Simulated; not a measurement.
Cu: Zn on the Cu sites

All numbers below come from DFT PBEsol, scalar-relativistic, plane waves, PAW. (420 eV cutoff, 14×14×14 k-mesh, Gaussian smearing of 0.10 eV, no spin polarisation)

Reference structure (relaxed):

```
Cu
1.0
     0.00000    2.89018   -2.72001
    -2.89018    0.00000    2.72001
     2.89018    0.00000    2.72001
Cu
4
Direct
  0.00000 0.00000 0.00000
  0.50000 0.75000 0.25000
  0.00000 0.50000 0.50000
  0.50000 0.25000 0.75000
```

Zn takes some of the 4 Cu sites (atoms counted from 1 in the order above); cell and atoms are relaxed within the symmetry of each ordered start. In these cells symmetry holds every atom in place, which can leave the energies too high. The mixing energy is per mixed site over the two end members in this structure and cell, which needn't be the stable phases, so a gain doesn't show that the mixture is stable. These are small ordered cells, not random alloys.

Question: Give the relaxed cell with Zn on sites 3.

Answer:
```xyz
4
Lattice="0.0000 2.9085 -2.7895 -2.9085 0.0000 2.7895 2.9085 0.0000 2.7895" Properties=species:S:1:pos:R:3 pbc="T T T"
Cu    0.0000    0.0000    0.0000
Cu   -1.4542    1.4542    1.3947
Zn    0.0000    0.0000    2.7895
Cu    1.4542    1.4542    1.3947
```
Mixing energy -83.0 meV/site, space group I4/mmm (139).

Cost: 6 runs of about 10 core-minutes in all, on Intel Xeon 6975P-C (Granite Rapids) (shared hosts).